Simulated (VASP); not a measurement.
BaO2:

```
Ba O
1.0
    -1.90080    1.90080    3.38930
     1.90080   -1.90080    3.38930
     1.90080    1.90080   -3.38930
Ba O
1 2
Direct
  0.00000 0.00000 0.00000
  0.39070 0.39070 0.00000
  0.60930 0.60930 0.00000
```

```yaml
Program: VASP 6.6.1
Task: relaxation of cell and atoms
Functional: PBE
Potentials_or_basis: VASP PAW PBE potentials, release 64 (Ba_sv, O)
Cutoff: 600 eV
k_mesh: 10 × 10 × 10
Occupations: gaussian, width 0.02 eV
Spin: no spin polarisation
```

At the start: pressure 5.0 GPa; volume 16.33 Å³/atom.

**Question.** Where does the relaxation end?

**Answer.** Over 10 steps the energy falls by 15.0 meV/atom and the volume is 17.36 Å³/atom (+6.3 %); space group I4/mmm (No. 139, to 0.05 Å).

Step by step:
| step | energy change (eV) | largest force (eV/Å) | pressure (GPa) | volume (Å³) |
| --- | --- | --- | --- | --- |
| 1 | 0.0000 | 0.2714 | 5.02 | 48.98 |
| 2 | -0.0161 | 1.0169 | -1.98 | 52.70 |
| 3 | -0.0341 | 0.5232 | 0.71 | 51.06 |
| 4 | -0.0418 | 0.2257 | -0.28 | 52.46 |
| 5 | -0.0439 | 0.0215 | 0.00 | 52.01 |
| 6 | -0.0445 | 0.0245 | -0.07 | 52.06 |
| 7 | -0.0449 | 0.0297 | -0.10 | 52.14 |
| 8 | -0.0448 | 0.0665 | 0.10 | 52.06 |
| 9 | -0.0449 | 0.0063 | -0.04 | 52.11 |
| 10 | -0.0449 | 0.0029 | 0.01 | 52.07 |

Final structure:
```cif
data_structure
_symmetry_space_group_name_H-M 'P 1'
_symmetry_Int_Tables_number 1
_cell_length_a 4.4305
_cell_length_b 4.4305
_cell_length_c 4.4305
_cell_angle_alpha 128.295
_cell_angle_beta 128.295
_cell_angle_gamma 76.147
_cell_volume 52.07
loop_
_atom_site_label
_atom_site_type_symbol
_atom_site_fract_x
_atom_site_fract_y
_atom_site_fract_z
_atom_site_occupancy
Ba1 Ba 0.00000 0.00000 0.00000 1
O1 O 0.39228 0.39228 0.00000 1
O2 O 0.60772 0.60772 0.00000 1
```

Timing: the PBE cell relaxation behind this (3 atoms in its input) took 10 min on one MPI rank of Intel Xeon Platinum 8488C (Sapphire Rapids). Command: `mpirun -np 1 vasp_std > vasp.out`. The host was shared with other jobs, which can slow a run.
